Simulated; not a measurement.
CsYbCl3:

```
Yb Cs Cl
1.0
     5.42572    0.00000    0.00000
     0.00000    5.42572    0.00000
     0.00000    0.00000    5.42572
Yb Cs Cl
1 1 3
Direct
  0.50000 0.50000 0.50000
  0.00000 0.00000 0.00000
  0.00000 0.50000 0.50000
  0.50000 0.00000 0.50000
  0.50000 0.50000 0.00000
```

The cell comes from a database or a generator and needn't be the stable form of this composition.

| Quantity | Value |
| --- | --- |
| Program | unnamed code |
| Task | single point |
| Functional | PBE |
| Potentials or basis | built-in PAW |
| Cutoff | 420 eV (not typed: the program's choice for these potentials) |
| k mesh | 5 × 5 × 5 |
| Occupations | fermi-dirac, width 0.05 eV |
| Spin | collinear spin, ferromagnetic start |
| Starting moments | [1.0, 0.0, 0.0, 0.0, 0.0] μB |

On this cell: pressure 0.7 GPa; largest force zero by symmetry; net moment 0.00 μB per cell; band gap on the k mesh 0.71 eV, direct.

The same run follows on a disturbed copy (atoms moved at random, drawn with an rms of 0.05 Å):

```xyz
5
Lattice="5.4257 0.0000 0.0000 0.0000 5.4257 0.0000 0.0000 0.0000 5.4257" Properties=species:S:1:pos:R:3 pbc="T T T"
Yb    2.7152    2.7020    2.6857
Cs    0.0317    0.0461    0.0413
Cl   -0.0122    2.6848    2.6897
Cl    2.6621    0.0458    2.7404
Cl    2.6933    2.7125   -0.0378
```

What does the disturbed cell give?

The energy moves by +2.9 meV/atom; pressure 0.8 GPa; largest force 0.332 eV/Å; net moment 0.00 μB per cell; band gap on the k mesh 0.71 eV, direct.

Forces in eV/Å, atoms in the order of the input:
```
Yb  -0.048  0.254 -0.029
Cs  -0.023 -0.024 -0.036
Cl   0.032  0.056 -0.013
Cl   0.027 -0.329 -0.038
Cl   0.011  0.042  0.116
```

Stress tensor (GPa, compression positive):
```
0.78 0.01 0.01
0.01 0.86 0.01
0.01 0.01 0.77
```

Caveats: odd divisions of the mesh miss points on the zone boundary, where band edges often lie, so the gap on the mesh can be too wide; spin-orbit coupling is left out, which moves the levels of the heavy elements; without U or exact exchange the f levels are misplaced, which can shift volumes; the starting moments weren't kept.

A k mesh can miss the band edges.

Of two timed runs behind this (PBE single point; inputs of 5 atoms), the shorter took 7.3 s of wall time and the longer 77 s, on 2 threads of Arm Neoverse V2. Launch command: `dft run input.yaml --threads 2 --pin off --max-ram 5120MiB --backend cpu --events-out ev --progress --plain --runs-dir out`. The hosts were shared, so the times are rough. The program was a development build.
